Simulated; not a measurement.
# Cd₂Hg: strain energy, fitted

Cd₂Hg, I4/mmm, a = 4.035 Å, c = 8.807 Å. The structure is a Materials Project entry; whether it is the stable form wasn't checked. The program: PBE, PAW, 420 eV, Γ-centred 10×10×4 mesh on 6 atoms, Gaussian smearing 0.10 eV; no spin polarisation. Series: shear of c along a, cell held, atoms relaxed; x is the strain in per cent (engineering shear). y is the free energy over the unstrained cell, V0 = 23.901 Å³/atom. Symmetry makes y even in x.

```
x (%) y (meV/atom)
  0.0          0.00
  1.5             ?
  3.0          1.29
  4.5          2.63
  6.0          4.21
```

Problem. Fit y = c2 x² + c4 x⁴ to the other rows, turn c2 into a modulus, and predict the missing energy.

Solution. Least squares on the rows shown. y = 0.1487 x² − 0.0008848 x⁴. In eV per unit strain² c2 is 1.487; this is the shear stiffness (E = ½ C V0 γ²): 2 × 1.487 × 160.2 / (23.901) = 19.9 GPa. At x = 1.5 the fit asked for gives 0.33 meV/atom. The run gave 0.33 meV/atom, the same to the digits shown.

Spin–orbit coupling is left out, which can shift energies with elements as heavy as these.

Wall times with 6 atoms in the input, where recorded: PBE single point, 23 s; PBE relaxation (4 runs), 1.7 min each. They ran on one thread (processor not recorded). Each time covers all that its run computed. The program was a development build.
